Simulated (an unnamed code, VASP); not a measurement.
**One calculation of AlNi, two programs**

```xyz
2
Lattice="2.0428 -2.0428 0.0000 2.0428 2.0428 0.0000 0.0000 0.0000 2.9011" Properties=species:S:1:pos:R:3 pbc="T T T"
Al    0.0000    0.0000    0.0000
Ni    2.0428    0.0000    1.4506
```

The cell comes from a database or a generator and needn't be the stable form of this composition.

Alike in both runs: functional PBE; k mesh 16 × 16 × 14; occupations gaussian, width 0.1 eV; no spin polarisation.

The unnamed code relaxed the structure, and its values are those at the end. VASP's run is a single point on that final structure, the one shown.

|  | VASP | unnamed code |
| --- | --- | --- |
| version | VASP 6.6.1 | unnamed code |
| potentials or method | VASP PAW PBE potentials, release 64 (Al, Ni) | scalar-relativistic, plane waves, PAW |
| plane-wave cutoff (eV) | 520 | 420 |
| valence electrons in the cell | 13 | 21 |

```tsv
	VASP	unnamed code	unnamed code less VASP
gap on the k mesh at the Fermi level (eV)	none	none	-
pressure (GPa)	-0.2	0.0	+0.22
```

A gap of «none» marks a metal or a gap that the smearing closes. The two sets of potentials don't hold the same shells in valence.

Spin polarisation is off, so any magnetic state and its effect on volume and gap are missing.

Cost of the runs:

|  | unnamed code | VASP |
| --- | --- | --- |
| wall time | 80 s | not given |
| run on | 1 thread | 1 core |
| processor | Arm Neoverse V2 | Intel Xeon 6975P-C (Granite Rapids) |
| launch command | `dft run input.yaml --threads 1 --pin off --max-ram 2560MiB --backend cpu --events-out ev --progress --plain --runs-dir out` | `mpirun -np 1 vasp_std > vasp.out` |

Each run was timed once on a host shared with other jobs, which can slow it. The unnamed code's time covers its whole relaxation, of 8 steps. The unnamed code was a development build. These times show the scale of the cost.
